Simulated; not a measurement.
**RuAs$_{2}$: strain energy, fitted**

RuAs$_{2}$, Pnnm, a = 5.392 Å, b = 6.127 Å, c = 2.950 Å. The structure is a COD entry; whether it is the stable form wasn't checked. The program: LDA, PAW, 420 eV, Γ-centred 8×6×12 mesh on 6 atoms, Gaussian smearing 0.02 eV; no spin polarisation. Series: uniaxial strain along a, with b, c and atoms relaxed; x is the strain in per cent. y is the free energy over the unstrained cell, V0 = 16.245 Å³/atom.

```
x (%) y (meV/atom)
 -4.5             ?
 -3.0         12.33
 -1.5          3.05
  0.0          0.00
  1.5          3.03
  3.0         11.93
```

**Question.** Fit y = c2 x² + c3 x³ to the other rows, turn c2 into a modulus, and predict the missing energy.

**Answer.** Least squares on the rows shown. y = 1.3480 x² − 0.0073390 x³. In eV per unit strain² c2 is 13.48; this is Young's modulus along the axis (E = ½ Y V0 ε²): 2 × 13.48 × 160.2 / (16.245) = 266 GPa. At x = -4.5 the fit asked for gives 27.97 meV/atom. The run gave 27.95 meV/atom, so the fit is 0.02 meV/atom too high, within twice the rms miss on the fitted rows (0.01 meV/atom). The form still works here, 25 % of the fitted range beyond its end.

Run times: 12 of the runs behind this (inputs of 6 atoms) took 47 s to 3.7 min of wall time each (median 91 s), on one thread of Arm Neoverse V1 or Arm Neoverse V2. Among them: LDA single point, 47 s; LDA cell relaxation (5 runs), 2.9 to 3.7 min each. This isn't a like-for-like benchmark. The hosts were shared with other jobs. The program was a development build.
